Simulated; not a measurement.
# K2S: the effect of functional

The system is K2S.

```xyz
3
Lattice="0.0000 3.7069 3.7069 3.7069 0.0000 3.7069 3.7069 3.7069 0.0000" Properties=species:S:1:pos:R:3 pbc="T T T"
K     1.8535    1.8535    1.8535
K     5.5604    5.5604    5.5604
S     0.0000    0.0000    0.0000
```

The cell is a database's computed one.

Alike in all runs:

```yaml
Program: an electronic-structure code
Task: band structure
Potentials_or_basis: built-in PAW
k_mesh: 6 × 6 × 6
Occupations: fermi-dirac, width 0.05 eV
Spin: no spin polarisation
```

| functional | cutoff | gap on the mesh (eV) | pressure (GPa) |
| --- | --- | --- | --- |
| LDA | 420 eV (not typed: the program's choice for these potentials) | 2.10 | -1.8 |
| PBEsol | 420 eV (not typed: the program's choice for these potentials) | 2.27 | -0.6 |
| r2SCAN | 500 eV (not typed: the program's choice for these potentials) | ? | ? |

Task: What does the run with functional r2SCAN give?

Result: gap on the mesh 2.75 eV; pressure -0.1 GPa.

Caveats: the PAW data sets come from PBE, with cores solved anew for the run's functional, which leaves a small shift of forces and pressure.

Time and hardware: 3 timed runs behind this (inputs of 3 atoms) took 2.4 to 7.5 s of wall time each, on 1 to 2 threads of Intel Xeon Platinum 8488C (Sapphire Rapids) or Intel Xeon at 2.3 GHz. The hosts were shared, and the program was a development build.
